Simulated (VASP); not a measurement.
# KBr: excitons by G0W0 and the Bethe-Salpeter equation

KBr, Fm-3m (no. 225), 2 atoms in the cell.

| Spin-orbit coupling | First bright excitation (eV) | Direct quasiparticle gap on the mesh (eV) | Direct Kohn-Sham gap on the mesh (eV) | Time (s) |
|---|---|---|---|---|
| no | 5.46 | 6.62 | 4.43 | 20 |
| yes | 5.29 | 6.47 | 4.27 | 96 |

Limits: The 4×4×4 mesh is coarse for a spectrum: peaks stand apart that a denser mesh merges, and ε at zero frequency isn't converged; bands, mesh and cutoff of the G0W0 step are small, so absolute energies aren't converged; row 1: the pairs hold 4 valence and 4 conduction bands, and what lies beyond is missing from ε; the run without spin-orbit coupling holds singlets alone, the other one triplet-like states too; the excitation given is the first strong one; on so coarse a mesh the pull between electron and hole comes out too strong, so excitations lie too far below the gap; row 2: the pairs hold 8 valence and 8 conduction bands, and what lies beyond is missing from ε.

## Input of the first row

INCAR.step1:
```
PREC = Accurate
ENCUT = 250
ISMEAR = 0
SIGMA = 0.02
EDIFF = 1E-8
LASPH = T
KPAR = 4
LWAVE = T
LCHARG = F
```

INCAR.step2:
```
PREC = Accurate
ENCUT = 250
ISMEAR = 0
SIGMA = 0.02
EDIFF = 1E-7
LASPH = T
KPAR = 4
LWAVE = T
LCHARG = F
ALGO = Exact
NELM = 1
LOPTICS = T
ISTART = 1
NBANDS = 40
NEDOS = 2000
```

INCAR.step3:
```
PREC = Accurate
ENCUT = 250
ISMEAR = 0
SIGMA = 0.02
LASPH = T
KPAR = 4
LWAVE = T
LCHARG = F
ALGO = EVGW0
NELMGW = 1
ISTART = 1
NBANDS = 40
ENCUTGW = 100
NOMEGA = 96
OMEGAMAX = 20
NBANDSGW = 24
PRECFOCK = Fast
```

INCAR.step4:
```
PREC = Accurate
ENCUT = 250
ISMEAR = 0
SIGMA = 0.02
LASPH = T
KPAR = 4
LWAVE = F
LCHARG = F
ALGO = BSE
NBANDS = 40
NBANDSO = 4
NBANDSV = 4
IBSE = 2
NBSEEIG = 4
ENCUTGW = 100
PRECFOCK = Fast
ANTIRES = 0
OMEGAMAX = 25
CSHIFT = 0.15
NOMEGA = 1000
ISTART = 1
```

KPOINTS:
```
k-points
0
Gamma
  4 4 4
```

POSCAR:
```
KBr
1.0
    0.0000000000      3.3000000000      3.3000000000
    3.3000000000      0.0000000000      3.3000000000
    3.3000000000      3.3000000000      0.0000000000
Br K
1 1
Direct
    0.5000000000      0.5000000000      0.5000000000
    0.0000000000      0.0000000000      0.0000000000
```

Commands (each step's output is kept before the next begins):
```
cat potpaw_PBE.64/Br_GW/POTCAR potpaw_PBE.64/K_sv_GW/POTCAR > POTCAR
cp INCAR.step1 INCAR
mpirun -np 4 vasp_std > vasp.out
cp INCAR.step2 INCAR
mpirun -np 4 vasp_std > vasp.out
cp INCAR.step3 INCAR
mpirun -np 4 vasp_std > vasp.out
cp INCAR.step4 INCAR
mpirun -np 4 vasp_std > vasp.out
```

VASP 6.6.1 took 20 s on 4 cores (Intel Xeon Platinum 8488C (Sapphire Rapids)), a shared host.
